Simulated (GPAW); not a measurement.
Runs of GPAW 26.7.0 on PbS (Galena). The structure is cubic, space group Fm-3m (No. 225). The conventional cell has a = 5.931 Å, b = 5.931 Å, c = 5.931 Å, α = 90.00°, β = 90.00°, γ = 90.00°. Pb (site symmetry m-3m) has 6 S at 2.97 Å as nearest neighbours. Around S (site symmetry m-3m) lie 6 Pb at 2.97 Å. 

```csv
task,level,potentials or basis,cell,smearing,band path,band points,eigensolver,optimizer,fmax,gap on the mesh (eV),pressure (GPa)
single point,PBE,"GPAW PAW data sets (gpaw-data 1.2.1), pw",as given,gaussian 0.03 eV,-,-,-,-,-,0.31,2.0
band structure,PBEsol,"PAW data sets generated in the run's folder for this functional, pw",as given,gaussian 0.05 eV,"GXWKGLUWLK,UX",100,-,-,-,0.20,-1.1
relaxation of cell and atoms,BLYP+D4,"PAW data sets generated in the run's folder for this functional, pw",relaxed,fermi-dirac 0.05 eV,-,-,davidson,BFGS,0.01 eV/Å,0.73,0.0
single point,PBE,"GPAW PAW data sets (gpaw-data 1.2.1), pw",as given,gaussian 0.1 eV,-,-,-,-,-,0.31,2.0
relaxation of cell and atoms,PBEsol+D4,"PAW data sets generated in the run's folder for this functional, pw",relaxed to 1 GPa,fermi-dirac 0.05 eV,-,-,-,LBFGS,0.02 eV/Å,(a),1.0
```

Alike in all rows: no spin polarisation; k mesh 8 × 8 × 8; cutoff (eV) 600.

**Question.** Fill in the values left out.

**Answer.** (a) 0.03.

Caveats: spin-orbit coupling is left out, which as a rule narrows the gap of such compounds by several tenths of an eV; the real-space grid changes only in steps as the cell moves (some runs).

A k mesh can miss the band edges, and the runs leave out spin-orbit coupling on Pb.

Wall time of the runs with 2 atoms in the input: PBE single point (2 runs), 13 s each; PBEsol band structure, 58 s; PBEsol+D4 cell relaxation, 2.1 min; BLYP+D4 cell relaxation, 5.3 min. They ran on one thread of Arm Neoverse V1 or Arm Neoverse V2. This isn't a like-for-like benchmark. The hosts were shared with other jobs, which can slow a run.
